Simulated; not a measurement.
## TiFe: strain energy, fitted

TiFe, Pm-3m, a = 2.916 Å. The structure is a COD entry; whether it is the stable form wasn't checked. The program: PBEsol, PAW, 420 eV, Γ-centred 18×18×18 mesh on 2 atoms, Gaussian smearing 0.10 eV; no spin polarisation. Series: uniaxial strain along a, with b, c and atoms relaxed; x is the strain in per cent. y is the free energy over the unstrained cell, V0 = 12.402 Å³/atom.

```
x (%) y (meV/atom)
 -3.0         13.72
 -2.0          5.98
 -1.0             ?
  0.0          0.00
  1.0          1.40
  2.0          5.50
  3.0         12.09
```

Question: Fit y = c2 x² + c3 x³ to the other rows, turn c2 into a modulus, and predict the missing energy.

Answer: Least squares on the rows shown. y = 1.434 x² − 0.03017 x³. In eV per unit strain² c2 is 14.34; this is Young's modulus along the axis (E = ½ Y V0 ε²): 2 × 14.34 × 160.2 / (12.402) = 370 GPa. At x = -1.0 the fit asked for gives 1.46 meV/atom. The run gave 1.46 meV/atom, the same to the digits shown.

Wall time of the runs with 2 atoms in the input, where recorded: PBEsol single point, 5 s on one thread of Arm Neoverse V1; PBEsol cell relaxation (6 runs), 14 to 23 s each on one thread of AMD EPYC 9R45 (Zen 5). Each time covers all that its run computed. The hosts were shared with other jobs. The program was a development build.
